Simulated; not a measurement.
# SnO₂: from supercell energies to defect levels (Zn on the Sn site)

Theory: DFT PBE, scalar-relativistic, plane waves, PAW. Settings: 420 eV cutoff, 2×2×2 k-mesh, shifted by half a step, Gaussian smearing of 0.01 eV, collinear spin in charge -1 alone.

Host crystal, relaxed:

```
Sn O
1.0
     4.82652    0.00000    0.00000
     0.00000    4.82837    0.00000
     0.00000    0.00000    3.23817
Sn O
2 4
Direct
  0.50000 0.50000 0.50000
  0.00000 0.00000 0.00000
  0.30650 0.30666 0.00000
  0.80650 0.19334 0.50000
  0.19350 0.80666 0.50000
  0.69350 0.69334 0.00000
```

The Zn on the Sn site was set at (0.500, 0.500, 0.500) of the host cell, in a supercell of 48 sites (604 Å³), relaxed at fixed cell in each charge q. The host's Kohn–Sham gap is 0.68 eV and its static dielectric constant 13.0 (mean). For each charge: the supercell's free energy over the neutral one with q electrons exchanged at the valence band top, F(q) − F(0) + qE_v; the image-charge term; and the term that aligns the potential far from the defect with the host's.

```json
{"q": "0", "F(q) − F(0) + qE_v (eV)": "0.000", "image charge (eV)": "0.000", "alignment (eV)": "0.000"}
{"q": "-1", "F(q) − F(0) + qE_v (eV)": "-0.518", "image charge (eV)": "0.191", "alignment (eV)": "0.295"}
{"q": "-2", "F(q) − F(0) + qE_v (eV)": "-0.825", "image charge (eV)": "0.763", "alignment (eV)": "0.418"}
```

Q: Add the terms and find the levels between neighbouring charges, ε(q/q′) = [A(q′) − A(q)]/(q − q′), with and without the two corrections.

A: A(q): 0.000 eV for 0, -0.032 eV for -1, 0.356 eV for -2.
| level | corrected (eV over E_v) | uncorrected (eV) |
| --- | --- | --- |
| (0/-1) | -0.03 | -0.52 |
| (-1/-2) | 0.39 | -0.31 |

As a check, a point charge in a simple cubic cell of this volume has q²αe²/(2εL) = 0.186 q² eV (e² = 14.40 eV Å, α = 2.837, L = 8.45 Å); the shape of the real cell and the anisotropy of ε can change it somewhat. The term grows as q², so it pushes donor levels down and acceptor levels up. The program doubts the alignment for q = -1, -2, so levels beside it are uncertain by about that term.

Q: Which of these charges is lowest with the Fermi level at the valence band top, at mid-gap and at the conduction band bottom?

A: The line A(q) + qE_F that lies lowest gives the charge: -1 at E_F = 0.00 eV, -1 at E_F = 0.34 eV, -2 at E_F = 0.68 eV. (0/-1) falls outside this Kohn–Sham gap, so the change of charge isn't reached within it; the real gap is usually wider and may hold a localised level, while a level that comes from a carrier in the host's bands only marks the band edge and moves with it. In charge -1 the cell has partly filled levels, from a carrier spread over the host's bands, a defect level that the small cell broadens into a band, or a degenerate defect level that the symmetric start can't split, so the levels beside it are doubtful. In charge 0 the extra carrier may sit in the host's bands, sampled away from their edge; a term of -0.03 eV would put the level beside it at that edge (it also undoes corrections that don't apply to a spread carrier) and isn't included above. Charges beyond those computed could lie lower near the band edges.

Q: The neutral defect forms at 4.75 eV with atoms taken from and returned to the elements. What are the formation energies at those three Fermi levels, and what share of sites would hold the defect at 1200 K with E_F at mid-gap, if the host still stood at that temperature?

A: E_f = E_f(0) + A(q) + qE_F = 4.71, 4.37, 3.74 eV. In the dilute limit the share is exp(−E_f/k_BT) = exp(−4.374/0.1034) = 4.3×10⁻¹⁹, leaving out degeneracy and vibrational entropy. Both elements stand at their elemental potentials, a limit that the host or competing compounds often put out of reach. The small cell and the narrow Kohn–Sham gap leave errors of tenths of an eV or more, which change the share by orders of magnitude.

1 further run of this set didn't finish or converge.

Cost: 7 of the runs behind this (inputs of 2 to 48 atoms) needed 6.6 s to 3.8 min of wall time each (median 39 s), on 1 to 4 threads of Arm Neoverse V1 or Arm Neoverse V2 (where recorded). Of these: PBE single point, 14 s on 4 threads; PBE relaxation (3 runs), 63 s to 3.8 min each on 4 threads. Launch command of the longest: `dft run input.yaml --threads 4 --pin off --max-ram 6144MiB --backend cpu --events-out ev --progress --plain --runs-dir out`. Each time covers all that its run computed. Some machines were shared, so the times are rough. The program was a development build.
